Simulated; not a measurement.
The calculation used DFT PBEsol, scalar-relativistic, plane waves, PAW.

Cutoff 420 eV; k points 9×9×4 on the computed 4-atom cell (Γ-centred); Gaussian smearing, width 0.02 eV; no spin polarisation.

```yaml
crystal:
  lattice:
    - [3.96031, -0.00265, -0.00265]
    - [-1.98245, 3.43230, 0.00605]
    - [-0.00438, 0.00902, 6.59804]
  atoms:
    - { symbol: Zn, position: [0.00338, 0.01836, 0.99573] }
    - { symbol: Cd, position: [0.35546, 0.66948, 0.49726] }
    - { symbol: S, position: [0.33385, 0.64334, 0.90032] }
    - { symbol: S, position: [0.97398, 0.00216, 0.35868] }
```

(1) Is this geometry at equilibrium? Which atom feels the largest force?

(2) Give all forces and the stress.

Answers

(1) It isn't. Atom 2 (Cd) feels (-1.30, -0.45, 0.77) eV/Å, 1.574 eV/Å in size.

(2)
```tsv
atom	Fx	Fy	Fz
Zn1	0.144	-0.854	0.380
Cd2	-1.301	-0.445	0.766
S3	-0.244	0.902	-0.618
S4	1.401	0.397	-0.529
```
Stress (GPa, compression positive):
```
 0.37  3.32 -1.67
 3.32  2.01 -1.50
-1.67 -1.50 -2.81
```

Cost: the PBEsol single point behind this (4 atoms in its input) took 44 s of wall time on one thread (processor not recorded). Launch command: `dft run input.yaml --threads 1 --pin off --max-ram 1331MiB --backend cpu --events-out ev --progress --plain --runs-dir out`. The program was a development build.
